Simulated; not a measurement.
# Al4C3: a single point and what it writes

The system is Al4C3, a crystal from a database, its volume scaled a little. Wanted, at the geometry given: its forces and stress, its levels, and how its atoms share the electrons.

Method: DFT, PBE, no spin polarisation, plane waves, PAW.

**1. Geometry**

It takes space group R3m (No. 160, trigonal). The conventional cell has a = 3.305 Å, b = 3.305 Å, c = 24.715 Å, α = 90.00°, β = 90.00°, γ = 120.00°. Around Al (site symmetry 3m) lie 4 C at 1.88 to 2.13 Å. C (site symmetry 3m) is surrounded by 5 Al at 1.88 to 2.17 Å. Around Al (site symmetry 3m) lie 4 C at 1.94 to 2.17 Å. Around Al (site symmetry 3m) lie 4 C at 1.95 to 2.12 Å. C (site symmetry 3m) has 5 Al at 1.94 to 2.17 Å as nearest neighbours. C (site symmetry 3m) is surrounded by 6 Al at 2.12 to 2.13 Å. Only part of the 7 independent sites is listed.

Structure file:

```xyz
7
Lattice="0.0000 -1.6852 2.8435 0.6460 -1.5564 -2.8435 8.4565 0.0000 0.0000" Properties=species:S:1:pos:R:3 pbc="T T T"
Al    1.3536   -1.4154   -0.8388
C     3.1835   -1.0508   -0.6227
Al    3.7520   -2.6227    0.3668
Al    7.7729   -1.8214    0.8417
C     5.8708   -2.2004    0.6170
C     0.0000    0.0000    0.0000
Al    5.3023   -0.6285   -0.3725
```

The run starts from a saved solution of this cell (checkpoint.read), perhaps found on another mesh.

**2. Self-consistent run**

Contents of input.yaml:

```yaml
crystal:
  lattice:
    - [0.0, -1.685166, 2.843492]
    - [0.645966, -1.556434, -2.843492]
    - [8.456451, 0.0, 0.0]
  atoms:
    - { symbol: Al, position: [0.295, 0.59, 0.115] }
    - { symbol: C, position: [0.219, 0.438, 0.343] }
    - { symbol: Al, position: [0.871, 0.742, 0.387] }
    - { symbol: Al, position: [0.704, 0.408, 0.888] }
    - { symbol: C, position: [0.783, 0.566, 0.651] }
    - { symbol: C, position: [0.0, 0.0, 0.0] }
    - { symbol: Al, position: [0.131, 0.262, 0.607] }
  symmetry: { tolerance: 0.0003 }
kpoints:
  mp_grid: { grid: [8, 8, 8], shift: [0, 0, 0] }
magnetization:
  spin_polarized: false
scf:
  occupations: { method: fermi_dirac }
  lower_state_search: "off"
  max_iter: 200
hamiltonian:
  pseudopotentials: { kind: paw }
  xc: pbe
basis:
  ecutwfc: 420
  fft_grid_basis: typed
output:
  forces: true
  stress: true
  eigenvalues: true
  populations: true
  elf: true
  write_potential: true
  volumetric_format: npy
  dos:
    e_range: [-12, 8]
    de: 0.05
    projected: { site_lists: { Al: [Al], C: [C] } }
checkpoint:
  read: saved_state
```

Standard output:

```text
Warning: crystal.lattice misses the space group found at crystal.symmetry.tolerance 3.0e-4 in a digit that the deck types, which is why this is a warning: making the lattice exact moves one of its numbers by a whole unit of that number's last typed decimal, or more. The operation that it misses by the most changes a squared length by the fraction 4.66e-6. The run uses the lattice that is a stretch of the typed one, with no rotation, onto the one that keeps every operation to a double's rounding (on a very oblique basis the stretch itself rounds by more); the deck's lattice vector that moved farthest moved by 5.97e-6 Å. To run the lattice as typed, set crystal.symmetry.tolerance under 2.19e-6, the least fraction by which an operation that the lattice misses changes a squared length (the same key also sets how far an atom may lie from its image, so lowering it can lose operations that the atoms keep only within it), or set crystal.symmetry.detect: false (a key that needs symmetry detection or time reversal refuses this as the deck is read). crystal.lattice made exact, in Å and degrees: [[1.0598785334971556e-12, -1.685162782059805, 2.8434930779022114], [0.6459679757920745, -1.5564343336168511, -2.843495037011159], [8.456453541451511, -4.64786110562607e-6, -2.7545034574082066e-6]]. Pasted over the deck's crystal.lattice, beside positions in fractional coordinates, it runs the same cell (given as lengths and angles, that cell in the form's own orientation, a rigid turn of the misfit's size from the one run here, for which a checkpoint.post_process_only pass over this run's state can be refused: where this run relaxes nothing, give such a pass this deck's own crystal.lattice, as typed; behind a relaxation, as crystal.lattice, the state's own cell, identity.cell in its checkpoint.json), and a matrix so pasted ends this notice, except on a very skew basis of the lattice, where the rounding of the pasted numbers themselves can read as a misfit: the cell is then moved again, and that move is told again. The lattice as run is in this notice's lattice.as_run_ang field (Run.prep()["deck_notices"] in Python, the deck_notice line of an events file, deck_notices of dft run --dry-run=json, or deck_notices in record.json in the deck's checkpoint.write directory).
Warning: checkpoint.read: basis.xc_grid differs: saved 1, current 2 (points along each axis for each point of the dense box; where the key is left out runs that use forces, runs that use the stress, dielectric runs by a finite field, finite-displacement phonons, runs of phonons.displacement_patterns under a GGA or a meta-GGA, phonons by method: dfpt, dielectric runs by the response, runs on support functions, runs on PAW files under a meta-GGA or a hybrid on one, runs at kind: all_electron or under a hybrid on a GGA, runs under a text's formulas of a gradient, and runs on PAW files that evaluate rPW86 or Becke's exchange or LYP's correlation can take a finer level, which can go by the root key accuracy; a number is taken as typed: the saved number, typed, holds this deck to the state's level, where the deck is accepted there); the SCF iterates at this deck's level from the saved density; a trajectory continued from that state goes on on another energy surface; basis.xc_grid: 1, typed and accepted, keeps it on the saved one
Warning: RAYON_NUM_THREADS=1 ignored (pool sized by the plan → 1); use --threads N
Engine: dft, aarch64-unknown-linux-gnu
Pseudopotentials: kind: paw
Pseudopotential: Al, paw, valence charge 3, recommended cutoff 420 eV (normal), Al.paw
Pseudopotential: C, paw, valence charge 4, recommended cutoff 420 eV (normal), C.paw
Functional definition: PBE
  parameter kappa = 0.804
  parameter beta = 0.06672455060314922
  exchange = pbe_x(kappa = kappa, mu = beta*pi^2/3)
  correlation = pbe_c(beta = beta)
Crystal: 7 atoms, lattice volume = 77.947 Å³
Basis set: ecut = 420 eV, 1539 PW (Γ), exchange–correlation on 48×48×120 points (8 copies of the dense FFT grid, shifted against one another)
Bands: 19, of which v1, the nominal top of the filled ones, is band 12 counted from 1 (11 counted from 0)
Symmetry: 6 space group operations
Space group: R3m (ITA 160), of the structure as read, at distance tolerance 1.3e-3 Å
k-points: 65 of 512 (time reversal used)
Non-local potential: Al, projectors of the file, l = 0: 2, l = 1: 2, l = 2: 1
Non-local potential: C, projectors of the file, l = 0: 2, l = 1: 2, l = 2: 1
PAW form: soft (Blöchl's): semilocal exchange-correlation on the pseudo side does not see the compensation charge
PAW one-centre angular grid: Al, 110 points (default); XC on 64 Gauss nodes
PAW one-centre angular grid: C, 110 points (default); XC on 64 Gauss nodes
Initial density: read from a saved state, or passed on in memory by an earlier SCF of this step, an earlier step, the calling program or the single point that the run made first
Initial wavefunctions: pseudopotential atomic-orbital guess
Functional: x = pbe(κ = 0.804, μ = 0.2195149727645171), c = pbe(β = 0.06672455060314922)
iter 1 solved again at ethr=3.31e-7 eV; its pass at ethr=3.10e-3 eV (dr2=7.95e-5 eV) is discarded
SCF iter   1: F=—  HF=-2903.296540 eV  |F-HF|=—  |Δ(HF+E_count)|=         —  Δρ=4.62e-4  dr2=2.54e-5  ethr=3.31e-7  ⟨swp⟩=3.1  Hψ=10304  notcnv=0
preconditioner: auto → none  [insulator: Δε(μ)=0.900 eV  Ē_g=10.569 eV  σ=0.100 eV  W_gap=0.98  n_scr=10 (ndim 8)  ℏωp=20.6 eV  f_vac=0.000  D(μ)=0.02/eV (n_scr^D=0)  ε∞_Penn≈4.8]
SCF iter   2: F=—  HF=-2903.296616 eV  |F-HF|=—  |Δ(HF+E_count)|=   7.58e-5  Δρ=2.25e-4  dr2=3.68e-6  ethr=1.06e-7  ⟨swp⟩=2.8  Hψ=2040  notcnv=0
SCF iter   3: F=—  HF=-2903.296688 eV  |F-HF|=—  |Δ(HF+E_count)|=   7.20e-5  Δρ=4.93e-5  dr2=4.76e-7  ethr=1.53e-8  ⟨swp⟩=2.8  Hψ=2010  notcnv=0
iter 4 did not close the SCF: its close was put off for the readings that it lacked (scf_convergence_deferred on its scf_iter line)
SCF iter   4: F=-2903.296691 eV  HF=-2903.296691 eV  |F-HF|=3.05e-7  |Δ(HF+E_count)|=   3.17e-6  Δρ=1.55e-5  dr2=6.33e-8  ethr=1.98e-9  ⟨swp⟩=2.0  Hψ=1735  notcnv=0
iter 5 did not close the SCF: its close was put off for the readings that it lacked (scf_convergence_deferred on its scf_iter line)
SCF iter   5: F=-2903.296691 eV  HF=-2903.296691 eV  |F-HF|=2.05e-8  |Δ(HF+E_count)|=   3.20e-7  Δρ=3.66e-6  dr2=1.02e-9  ethr=2.64e-10  ⟨swp⟩=2.2  Hψ=1723  notcnv=0
SCF iter   6: F=-2903.296691 eV  HF=-2903.296691 eV  |F-HF|=4.02e-10  |Δ(HF+E_count)|=   2.02e-8  Δρ=5.65e-7  dr2=7.82e-11  ethr=4.23e-12  ⟨swp⟩=4.5  Hψ=5898  notcnv=0
SCF 1 converged in 6 iterations: F = -2903.296691 eV  dr2 = 7.82e-11
SCF converged after 6 iterations
Free energy (F): -2903.296691 eV
Harris-Foulkes:  -2903.296691 eV  (|F-HF|=4.02e-10)
Internal energy: -2903.295578 eV  (E = F + TS)
E sigma→0 (E₀):  -2903.296135 eV
Entropy (-TS):   -0.001113 eV (-0.159 meV/atom)
Fermi energy:    9.115143 eV
--- Per-component energies (eV) ---
  E_band       = 75.994609
  E_kinetic    = 375.707251
  E_local      = -315.413211  (includes V_loc(G=0)·N_el)
  E_nonlocal   = 121.100264
  E_hartree    = 116.484997
  E_xc         = -309.846122
  E_vxc        = -303.327567  (∫ρ·V_xc dr)
  E_paw        = -2167.863827  (= ΣΔE_a)
  E_vpaw       = -35.042148  (= ΣTr[D̂ρ^β])
  E_aug_tail   = 0.000013  (compensation charges beyond the density's cutoff)
  E_ewald      = -723.464943
  E_smearing   = -0.001113  (= −TS)
  E_closure    = 0.000000  (closes the sum)
  Σ components = -2903.296691   (vs F -2903.296691, Δ=0.00e0)
--- Forces (eV/Å), atoms counted from 1 ---
  atom   1  Al     0.62978779     0.12550067     0.07437650
  atom   2  C      0.62832728     0.12520962     0.07420401
  atom   3  Al    -0.07612911    -0.01517059    -0.00899067
  atom   4  Al    -1.73406296    -0.34555458    -0.20478887
  atom   5  C      0.15955289     0.03179483     0.01884283
  atom   6  C      0.03711319     0.00739571     0.00438298
  atom   7  Al     0.35541601     0.07082536     0.04197382
  max |Σ_I F_I| component: 5.09e-6 eV/Å
--- Stress (GPa, compression-positive) ---
        7.969020      -0.016156      -0.009575
       -0.016156       8.046873      -0.001908
       -0.009575      -0.001908       8.048962
  P = ⅓ Tr σ = 8.0216 GPa (80.216 kbar)
--- Band table (eV; the first three rows and the last of 65) ---
  k-point 0: bands = ["-5.6141", "-4.1275", "-2.8424", "2.8337", "3.0275", "6.7600", "6.7600", "7.8619", "7.8619", "8.1551", "8.6288", "8.6288", "11.5265", "12.8498", "13.7414", "13.7414", "14.3986", "15.7890", "16.6206"]
  k-point 1: bands = ["-5.6003", "-4.1966", "-2.7508", "2.2633", "3.6662", "6.7586", "6.7586", "7.8689", "7.8689", "7.9694", "8.6219", "8.6219", "11.5658", "12.9525", "13.7532", "13.7532", "14.4117", "15.7532", "16.5666"]
  k-point 2: bands = ["-5.5640", "-4.3437", "-2.5461", "1.7135", "4.4315", "6.7552", "6.7552", "7.4852", "7.8859", "7.8859", "8.6053", "8.6053", "11.6337", "13.2322", "13.7824", "13.7824", "14.4293", "15.6617", "16.4494"]
  k-point 64: bands = ["-2.5575", "-1.7059", "-1.3831", "1.1920", "2.3848", "2.8721", "3.6472", "4.2049", "5.7731", "5.8843", "6.0289", "6.9885", "11.1340", "11.3557", "13.7150", "14.4519", "14.6074", "14.9517", "16.2571"]
--- Löwdin populations: 7 sites ---
  site symbol       q [e]
     0     Al      2.0962
     1      C      5.2185
     2     Al      2.0314
     3     Al      2.1031
     4      C      5.1976
     5      C      5.0834
     6     Al      2.0455
  spilling = 0.009346 (of n_electrons = 24.000000)
```

Wall time 10 s (1 thread, shared host); peak memory 0.34 GiB.

**3. How far from equilibrium**

Sizes of the largest forces and where they point against the nearest neighbour:

```
atom  force (eV/Å)  nearest  distance (Å)             direction
 Al4         1.780       C5          1.95            towards it
 Al1         0.646       C2          1.88            towards it
  C2         0.645      Al1          1.88          away from it
 Al7         0.365       C5          1.94  (others are as near)
  C5         0.164      Al7          1.94  (others are as near)
 Al3         0.078       C2          1.94  (others are as near)
  C6         0.038      Al4          2.12  (others are as near)
```

Diagonalising the stress gives 7.96, 8.05, 8.05 GPa, so P = 8.02 GPa (positive in compression).

**4. States by energy**

States per cell by energy window, from dos.tsv and pdos.tsv (tetrahedra; eV from the Fermi level):

```csv
from,to,total,Al s,Al p,C s,C p
-9.0,-8.0,0.40,0.07,0.11,0.02,0.20
-8.0,-7.0,1.00,0.16,0.27,0.07,0.49
-7.0,-6.0,1.94,0.29,0.51,0.11,1.01
-6.0,-5.0,2.37,0.34,0.48,0.18,1.34
-5.0,-4.0,2.53,0.19,0.66,0.14,1.52
-4.0,-3.0,2.69,0.16,0.61,0.10,1.79
-3.0,-2.0,3.55,0.17,0.70,0.06,2.57
-2.0,-1.0,3.02,0.09,0.43,0.03,2.42
-1.0,0.0,0.50,0.00,0.04,0.00,0.45
0.0,1.0,0.14,0.01,0.07,0.03,0.01
1.0,2.0,0.89,0.06,0.43,0.13,0.13
2.0,3.0,1.61,0.25,0.73,0.21,0.22
3.0,4.0,2.22,0.51,0.88,0.33,0.27
```

On the mesh the valence top lies at -0.49 eV and the conduction bottom at 0.41 eV on this scale.

**5. Atomic charges**

Gathered by element (positive charge: electrons given up): Löwdin charges also hold the electrons that the projection spills.

```
element  atoms  Löwdin charge (e)
     Al      4     +0.90 to +0.97
      C      3     -1.22 to -1.08
```

The Löwdin projection spills 0.9 % of the electrons and depends on the orbitals chosen; where it disagrees with Bader's partition, neither is an observable.

**6. Fields in real space**

Maps in the plane spanned by a and b at height 0.343 along c (axes of the input's cell), one cell: a runs left to right (10 points from zero), b bottom to top (10 points), 120° apart. Near the nuclei they are pseudo-fields.

Valence density. Values in e/Å³, 10 rows by 10 columns:
```
0.13 0.16 0.19 0.17 0.16 0.16 0.17 0.19 0.16 0.13
0.09 0.22 0.31 0.34 0.35 0.34 0.31 0.22 0.09 0.07
0.22 0.46 0.63 0.77 0.77 0.63 0.46 0.22 0.09 0.09
0.49 0.87 1.33 1.51 1.33 0.87 0.49 0.22 0.12 0.22
0.76 1.47 1.85 1.85 1.47 0.76 0.38 0.20 0.20 0.38
1.02 1.74 1.80 1.74 1.02 0.46 0.23 0.16 0.23 0.46
1.07 1.66 1.66 1.07 0.49 0.22 0.12 0.12 0.22 0.49
0.88 1.12 0.88 0.48 0.22 0.11 0.08 0.11 0.22 0.48
0.61 0.61 0.42 0.23 0.12 0.07 0.07 0.12 0.23 0.42
0.33 0.30 0.22 0.14 0.10 0.09 0.10 0.14 0.22 0.30
```

ELF. Ten even steps from '0' (0.01) to '9' (0.88):
```
0023443210
0377777300
4998899400
9986899404
9811898228
8404885258
8668851158
9998510158
9985100158
8742111247
```

Atoms within 0.2 Å of the plane, in fractions of a and b: C at (0.22, 0.44).

At the density minimum on some short contacts:

| contact | length (Å) | minimum at (fraction) | density (e/Å³) | ELF |
| --- | --- | --- | --- | --- |
| Al1–C2 | 1.878 | none clear | – | – |

**7. Results**

| quantity | value |
| --- | --- |
| largest force | 1.780 eV/Å on Al4 |
| pressure | 8.0 GPa |
| formation energy (elements from separate runs) | -0.06 eV/atom |
| gap (mesh) | 0.90 eV, indirect |
| least direct gap | 1.62 eV |

There is a gap of 0.90 eV, with the least direct gap at 1.62 eV; within 0.7 eV of the edges the states project mainly on C p (86 %) below and Al p (47 %) and C s (22 %) above. Gaps from semilocal functionals tend to lie below the measured ones. Al4 feels the largest force, 1.78 eV/Å, so the positions are not relaxed. The pressure of 8.0 GPa says the cell is too small. Set against separate runs on the elements (Al fcc, C graphite), it forms at -0.06 eV per atom, a bound cell by that test.
